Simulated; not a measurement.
## Review of an SCF result for La2NiO4

System: La2NiO4, an experimental structure (space group I4/mmm); the cell holds 7 atoms. Sizeable forces remain on the atoms, so the positions aren't those of the computed minimum. Source: COD entry 1533571, which need not be the ambient phase.

Theory: DFT, PBE+U, PAW, plane waves, scalar-relativistic in a development build ahead of 0.2.0.

```yaml
crystal:
  lattice:
    - [-1.94215, 1.94215, 6.37645]
    - [1.94215, -1.94215, 6.37645]
    - [1.94215, 1.94215, -6.37645]
  atoms:
    - { symbol: La, position: [0.3618, 0.3618, 0.0] }
    - { symbol: La, position: [0.6382, 0.6382, 0.0] }
    - { symbol: Ni, position: [0.0, 0.0, 0.0], spin: 2.0 }
    - { symbol: O, position: [0.5, 0.0, 0.5] }
    - { symbol: O, position: [0.0, 0.5, 0.5] }
    - { symbol: O, position: [0.175, 0.175, 0.0] }
    - { symbol: O, position: [0.825, 0.825, 0.0] }
magnetization:
  spin_polarized: true
hamiltonian:
  xc: pbe
  pseudopotentials: { kind: paw }
  hubbard: { sites: [{ species: Ni, l: d, u_eff: 6.2 }] }
basis:
  ecutwfc: 420
kpoints:
  mp_grid: { grid: [5, 5, 7] }
scf:
  occupations: { method: fermi_dirac, width: 0.02 }
  lower_state_search: "off"
output:
  forces: true
  stress: true
```

Wall time and machine: 30 s on 2 threads of Arm Neoverse V1 (shared host), peak memory 0.81 GiB.

The end of the output:

```
SCF converged after 14 iterations
Magnetization: 1.9912 μB (32.9956 up, 31.0044 down)
Absolute magnetization: 2.0295 μB (∫|ρ↑−ρ↓|, with the PAW one-centre terms)
Spin contamination: 0.0077 ħ² per cell (⟨S²⟩ above its minimum at these occupations)
Per-site moments (μB) at R_I (Å): [(0.0028, 0.9826), (0.0028, 0.9826), (1.6634, 0.8011), (0.0698, 0.8011), (0.0698, 0.8011), (0.0417, 0.9205), (0.0417, 0.9205)]
Free energy (F): -20616.305319 eV
Harris-Foulkes:  -20616.305319 eV  (|F-HF|=6.29e-10)
Internal energy: -20616.304835 eV  (E = F + TS)
E sigma→0 (E₀):  -20616.305077 eV
Entropy (-TS):   -0.000484 eV (-0.069 meV/atom)
Fermi energy:    13.590064 eV
--- Forces (eV/Å), atoms counted from 1 ---
  atom   1  La     0.00014760     0.00014760     0.49587715
  atom   2  La    -0.00014760    -0.00014760    -0.49587715
  atom   3  Ni    -0.00000000    -0.00000000     0.00000000
  atom   4  O      0.00000000    -0.00000000     0.00000000
  atom   5  O     -0.00000000     0.00000000     0.00000000
  atom   6  O     -0.00002831    -0.00002831     0.58963262
  atom   7  O      0.00002831     0.00002831    -0.58963262
--- Stress (GPa, compression-positive) ---
        2.429545       0.000895       0.000977
        0.000895       2.429545       0.000977
        0.000985       0.000985      -2.290513
  P = ⅓ Tr σ = 0.8562 GPa (8.562 kbar)
```

The mesh has less symmetry than the lattice, which lowers the symmetry of the run.

A static U favours moments and orbital order; the result depends on U and need not be the measured state. With one magnetic atom in the cell its copies can only be parallel; orders in a larger cell may lie lower.

Site moments are taken inside atomic spheres and don't add up to the total.

Eigenvalues of the Hubbard occupation matrices: Ni3 up 0.99 0.99 0.99 0.99 0.99, down 0.12 0.18 0.99 0.99 0.99.

Q: Would you trust this as the ground state? If a lower solution is known, describe it.

A: No lower state turned up: it is the lowest of 2 states reached by 13 converged runs, and the next lies 188 meV/atom higher (non-magnetic (no spin polarisation), a gap of 0.18 eV on the k-mesh). That doesn't prove a ground state. Orders that need a larger cell or non-collinear spins weren't tried.
